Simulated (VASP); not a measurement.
# AlIr: equation of state with PBEsol

Crystal: AlIr.

```
CELL_PARAMETERS angstrom
2.99455 0.00000 0.00000
0.00000 2.99455 0.00000
0.00000 0.00000 2.99455
ATOMIC_POSITIONS crystal
Ir 0.50000 0.50000 0.50000
Al 0.00000 0.00000 0.00000
```

The cell comes from a database or a generator and needn't be the stable form of this composition.

- Program: VASP 6.6.1
- Task: equation of state
- Functional: PBEsol
- Potentials or basis: VASP PAW PBE potentials, release 64 (Ir, Al)
- Cutoff: 520 eV
- k mesh: 9 × 9 × 9
- Occupations: fermi-dirac, width 0.05 eV
- Spin: no spin polarisation
- Ladder: free
- Further INCAR settings: ALGO = Normal; EDIFF = 1e-07; NBANDS = 13

* Equilibrium volume: 13.37 Å³/atom
* Bulk modulus: 248 GPa
* Pressure derivative of the bulk modulus: 4.6

Energy against volume, from the lowest point:
```csv
volume (Å³/atom),energy (meV/atom)
12.621,35.81
12.890,14.01
13.158,2.44
13.427,0.00
13.695,5.71
13.964,18.71
14.232,38.20
```

All runs of the series together: 50 s on 1 thread of Intel(R) Xeon(R) Platinum 8488C (Sapphire Rapids), on a shared host.

Caveat: the PAW data sets were made with another functional, which shifts forces and pressure a little. Spin-orbit coupling is left out, which matters for the levels of Ir.
